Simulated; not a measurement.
## RbCl: the gap against volume

RbCl, Pm-3m, a = 3.998 Å. This isn't the usual stable structure of the compound. The program: PBE, PAW, 420 eV, Γ-centred 6×6×6 mesh on 2 atoms, Gaussian smearing 0.02 eV; no spin polarisation. Symmetry fixes shape and atoms, so the cell is only scaled; x = ln(V/V0) with V0 = 31.964 Å³/atom. The gap is read at the mesh points alone.

| x | gap y (eV) |
| --- | --- |
| -0.1278 | 5.361 |
| -0.0943 | 5.192 |
| -0.0619 | 5.038 |
| -0.0305 | 4.896 |
| 0.0000 | ? |
| 0.0296 | 4.644 |
| 0.0583 | 4.532 |
| 0.0953 | 4.395 |

**Question.** Fit a straight line to the other rows, give the volume deformation potential of the gap and its pressure coefficient, and predict the missing gap. B0 = 16.5 GPa.

**Answer.** Means x = -0.01876, y = 4.8654; Σ(Δx)² = 0.04088, ΣΔxΔy = -0.1766; the slope is their ratio. y = 4.7844 − 4.3191 x. The slope is the deformation potential a = dE_g/d ln V = -4.32 eV, and dE_g/dP = −a/B0 = 262 meV/GPa. At x = 0.0000 the fit asked for gives 4.784 eV. The run gave 4.765 eV, so the fit is 0.019 eV too high, within twice the rms miss on the fitted rows (0.016 eV).

Semilocal functionals give gaps under the measured ones; changes of the gap mostly carry over better.

Wall-clock times with 2 atoms in the input, where recorded: PBE single point (7 runs), 1.1 to 1.4 s each; PBE cell relaxation, 5.1 s. They ran on one thread of Arm Neoverse V1. The times give a sense of scale, and aren't a controlled comparison. The hosts were shared, so the times are rough. The program was a development build.
